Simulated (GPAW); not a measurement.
The system is Te.

```xyz
3
Lattice="4.4540 0.0000 0.0000 -2.2270 3.8573 0.0000 0.0000 0.0000 5.9240" Properties=species:S:1:pos:R:3 pbc="T T T"
Te    1.6279    2.8197    0.0000
Te   -0.5991    1.0376    3.9493
Te    1.1981    0.0000    1.9747
```

```yaml
Program: GPAW 26.7.0
Task: relaxation of cell and atoms
Functional: PBEsol
Potentials_or_basis: PAW data sets generated in the run's folder for this functional
Cutoff: 600 eV
Basis: pw
k_mesh: 7 × 7 × 5
Occupations: fermi-dirac, width 0.05 eV
Spin: no spin polarisation
```

At the start: pressure -1.3 GPa; volume 33.93 Å³/atom.

Where does the relaxation end?

Over 12 steps the energy falls by 12.2 meV/atom and the volume is 31.80 Å³/atom (-6.3 %); space group P3_121 (No. 152, to 0.05 Å).

Step by step:
| step | energy change (eV) | largest force (eV/Å) | pressure (GPa) | volume (Å³) |
| --- | --- | --- | --- | --- |
| 1 | 0.0000 | 0.0658 | -1.33 | 101.78 |
| 2 | -0.0034 | 0.0811 | -1.17 | 101.37 |
| 3 | -0.0181 | 0.1969 | 0.32 | 97.82 |
| 4 | -0.0200 | 0.1841 | 0.32 | 97.64 |
| 5 | -0.0341 | 0.0110 | 0.15 | 95.75 |
| 6 | -0.0346 | 0.0158 | 0.00 | 95.75 |
| 7 | -0.0348 | 0.0252 | -0.04 | 95.69 |
| 8 | -0.0351 | 0.0350 | -0.08 | 95.60 |
| 9 | -0.0357 | 0.0384 | -0.11 | 95.47 |
| 10 | -0.0362 | 0.0275 | -0.10 | 95.38 |
| 11 | -0.0365 | 0.0087 | -0.04 | 95.38 |
| 12 | -0.0365 | 0.0004 | 0.00 | 95.40 |

Final structure:
```
Te
1.0
     4.30667    0.00000    0.00000
    -2.15334    3.72969    0.00000
     0.00000    0.00000    5.93934
Te
3
Direct
  0.71610 0.71610 0.00000
  0.00000 0.28390 0.66667
  0.28390 0.00000 0.33333
```

Caveat: the real-space grid changes only in steps as the cell moves.

Timing: the PBEsol cell relaxation behind this (3 atoms in its input) took 12 min of wall time on one thread of Arm Neoverse V1. The host was shared, so the time is rough.
